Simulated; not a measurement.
## CaHI: band structure with PBE0

The system is CaHI.

```xyz
6
Lattice="4.0710 0.0000 0.0000 0.0000 4.0710 0.0000 0.0000 0.0000 8.9410" Properties=species:S:1:pos:R:3 pbc="T T T"
I     2.0355    0.0000    2.9058
I     0.0000    2.0355    6.0352
Ca    2.0355    0.0000    7.5104
Ca    0.0000    2.0355    1.4306
H     2.0355    2.0355    0.0000
H     0.0000    0.0000    0.0000
```

```yaml
Program: an electronic-structure code
Task: band structure
Functional: PBE0
Potentials_or_basis: built-in PAW
Cutoff: "420 eV (not typed: the program's choice for these potentials)"
k_mesh: 4 × 4 × 2
Occupations: fermi-dirac, width 0.05 eV
Spin: no spin polarisation
Path: "[[\"G\", \"X\", \"M\", \"G\", \"Z\", \"R\", \"A\", \"Z\"], [\"X\", \"R\"], [\"M\", \"A\"]]"
Points_for_each_segment_of_the_path: 4
```

The pressure is -1.3 GPa and the largest force is 0.924 eV/Å. The band gap on the k mesh is 5.03 eV, indirect (least direct gap 5.14 eV). The band gap along the path is 5.03 eV, indirect (least direct gap 5.14 eV).

Forces in eV/Å, atoms in the order of the input:
```
I    0.000  0.000  0.021
I    0.000  0.000 -0.021
Ca   0.000  0.000  0.924
Ca   0.000  0.000 -0.924
H    0.000  0.000  0.000
H    0.000  0.000  0.000
```

Stress tensor (GPa, compression positive):
```
-1.13  0.00  0.00
 0.00 -1.13  0.00
 0.00  0.00 -1.71
```

Levels at the corners of the path, in eV from the valence-band top:
| point | band 25 | band 26 | band 27 | band 28 | band 29 | band 30 | band 31 | band 32 |
| --- | --- | --- | --- | --- | --- | --- | --- | --- |
| Γ | -0.90 | -0.51 | -0.51 | -0.05 | 5.24 | 5.80 | 6.82 | 6.94 |
| X | -0.56 | -0.56 | -0.35 | -0.35 | 5.69 | 5.69 | 6.91 | 6.91 |
| M | -1.37 | -1.37 | -1.24 | -1.24 | 5.03 | 5.03 | 7.59 | 7.59 |
| Γ | -0.90 | -0.51 | -0.51 | -0.05 | 5.24 | 5.80 | 6.82 | 6.94 |
| Z | -0.50 | -0.50 | -0.05 | 0.00 | 5.14 | 5.82 | 6.19 | 6.85 |
| R | -0.90 | -0.90 | -0.56 | -0.56 | 6.12 | 6.12 | 7.06 | 7.06 |
| A | -1.40 | -1.40 | -1.16 | -1.16 | 5.80 | 5.80 | 6.39 | 6.39 |
| Z | -0.50 | -0.50 | -0.05 | 0.00 | 5.14 | 5.82 | 6.19 | 6.85 |
| X | -0.56 | -0.56 | -0.35 | -0.35 | 5.69 | 5.69 | 6.91 | 6.91 |
| R | -0.90 | -0.90 | -0.56 | -0.56 | 6.12 | 6.12 | 7.06 | 7.06 |
| M | -1.37 | -1.37 | -1.24 | -1.24 | 5.03 | 5.03 | 7.59 | 7.59 |
| A | -1.40 | -1.40 | -1.16 | -1.16 | 5.80 | 5.80 | 6.39 | 6.39 |

Run time: 69 s on 1 × NVIDIA H100 80GB HBM3 with 2 threads of AMD EPYC 7R13 Processor (Zen 3), on a shared host, peak memory 2.1 GiB.

Caveat: spin-orbit coupling is left out, which moves the levels of the heavy elements; the PAW data sets come from PBE, with cores solved anew for the run's functional, which leaves a small shift of forces and pressure; the thresholds are loose for stress.
